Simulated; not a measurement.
TePtSe:

```xyz
3
Lattice="3.9077 0.0000 0.0000 -1.9538 3.3841 0.0000 0.0000 0.0000 5.3424" Properties=species:S:1:pos:R:3 pbc="T T T"
Pt    0.0000    2.2561    5.3023
Te    0.0000    0.0000    1.3496
Se    1.9538    1.1280    4.0330
```

The cell comes from a database or a generator and needn't be the stable form of this composition.

Base run:

* Program: an electronic-structure code
* Functional: PBEsol
* Potentials or basis: built-in PAW
* Cutoff: 420 eV
* Density cutoff: 1680 eV
* k mesh: 8 × 8 × 5
* Occupations: fermi-dirac, width 0.05 eV
* Spin: no spin polarisation
* Hubbard terms: Pt d U = 8 eV

Its results: band gap on the k mesh none (metal or under the smearing width); pressure -1.8 GPa; largest force 0.161 eV/Å.

Task: After a change of settings the same cell gave: band gap on the k mesh none (metal or under the smearing width); pressure -2.4 GPa; largest force 0.104 eV/Å. Which change was it?
A. hubbard terms from Pt d U = 8 eV to Pt d U = 2 eV
B. functional from PBEsol to r2SCAN; cutoff from 420 eV to 500 eV; density cutoff from 1680 eV to 2000 eV; hubbard terms from Pt d U = 8 eV to none; hubbard projectors from ortho-atomic (the default) to none
C. functional from PBEsol to LDA; hubbard terms from Pt d U = 8 eV to none; hubbard projectors from ortho-atomic (the default) to none

Result: A.

Caveats: U without spin polarisation on a metal has little footing; the PAW data sets come from PBE, with cores solved anew for the run's functional, which leaves a small shift of forces and pressure; the density of states is complete only up to the lowest level of the last band computed.

Not every run made on this cell is shown here.

Run times: 12 timed runs behind this (inputs of 3 atoms) needed 11 to 84 s of wall time each (median 35 s), on 2 threads of Intel Xeon Platinum 8375C (Ice Lake) or Intel Xeon at 2.5 GHz (Skylake/Cascade Lake). Among them: LDA band structure, 11 s; r2SCAN band structure, 17 s; PBEsol band structure with spin-orbit coupling, 84 s. The times give a sense of scale, and aren't a controlled comparison. The hosts were shared, and the program was a development build.
